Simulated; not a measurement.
The system is CoPd.

```
CELL_PARAMETERS angstrom
1.34593 0.77707 4.29392
-1.34593 0.77707 4.29392
0.00000 -1.55415 4.29392
ATOMIC_POSITIONS crystal
Pd 0.50000 0.50000 0.50000
Co 0.00000 0.00000 0.00000
```

The cell comes from a database or a generator and needn't be the stable form of this composition.

Base run:

| Quantity | Value |
| --- | --- |
| Program | unnamed code |
| Functional | PBEsol |
| Potentials or basis | built-in PAW |
| Cutoff | 420 eV (not typed: the program's choice for these potentials) |
| k mesh | 10 × 10 × 10 |
| Occupations | fermi-dirac, width 0.05 eV |
| Spin | collinear spin, ferromagnetic start |
| Starting moments | [0.0, 4.0] μB |
| Fixed moment | 4 μB |

Its results: pressure 3.0 GPa; site moments Pd +1.04; Co +2.71 μB.

Task: After a change of settings the same cell gave: pressure -14.9 GPa; site moments Pd -0.04; Co +0.59 μB. Which change was it?
A. fixed moment from 4 μB to 1 μB; moments at the start from [0.0, 4.0] to [0.0, 1.0]
B. fixed moment from 4 μB to 0.5 μB; moments at the start from [0.0, 4.0] to [0.0, 0.5]
C. fixed moment from 4 μB to 3 μB; moments at the start from [0.0, 4.0] to [0.0, 3.0]
D. fixed moment from 4 μB to 2.5 μB; moments at the start from [0.0, 4.0] to [0.0, 2.5]

Result: B.

Caveats: the total moment is fixed, so each spin has its own Fermi level; the PAW data sets come from PBE, with cores solved anew for the run's functional, which leaves a small shift of forces and pressure; the thresholds are loose for stress.

Run times: 7 timed runs behind this (PBEsol single point; inputs of 2 atoms) needed 3.6 to 8 s of wall time each (median 5.8 s), on 2 threads of Intel Xeon Platinum 8488C (Sapphire Rapids). Launch command: `dft run input.yaml --threads 2 --pin off --max-ram 5632MiB --backend cpu --events-out ev --progress --plain --runs-dir out`. The hosts were shared, so the times are rough. The program was a development build.
